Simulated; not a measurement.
# Pd across functionals

```xyz
1
Lattice="0.0000 1.9449 1.9449 1.9449 0.0000 1.9449 1.9449 1.9449 0.0000" Properties=species:S:1:pos:R:3 pbc="T T T"
Pd    0.0000    0.0000    0.0000
```

Conventional cell: a = 3.890 Å, b = 3.890 Å, c = 3.890 Å, α = 90.00°, β = 90.00°, γ = 90.00°. Pd (atom 1) has 12 Pd at 2.75 Å as nearest neighbours.

The geometry is COD entry 9008478, unchecked; take it as a test cell.

Spin polarisation is left out, and whether a magnetic state lies lower isn't shown here.

One fixed cell is solved with several functionals by full-potential LAPW, scalar-relativistically. A positive pressure means that the functional wants a larger cell.

The runs use a Γ-centred 18×18×18 k mesh, Fermi–Dirac smearing of 0.05 eV, basis error target 0.25 meV/atom, no spin polarisation.

Question: Order the settings by the pressure that they give at this fixed cell, lowest first.
A. LDA
B. r²SCAN
C. PBE
D. PBEsol

Answer: A (-8.05 GPa), D (-2.26 GPa), B (2.68 GPa), C (7.51 GPa).

```tsv
setting	P (GPa)	lowest level at Γ above −25 eV, from the valence-band top or, without a gap, the Fermi level (eV)
PBE	7.51	-7.18
LDA	-8.05	-7.30
PBEsol	-2.26	-7.28
r²SCAN	2.68	-7.15
```

Time and hardware: 4 timed runs behind this took 11 to 24 s of wall time each, on one thread (processor not recorded). The program was a development build.
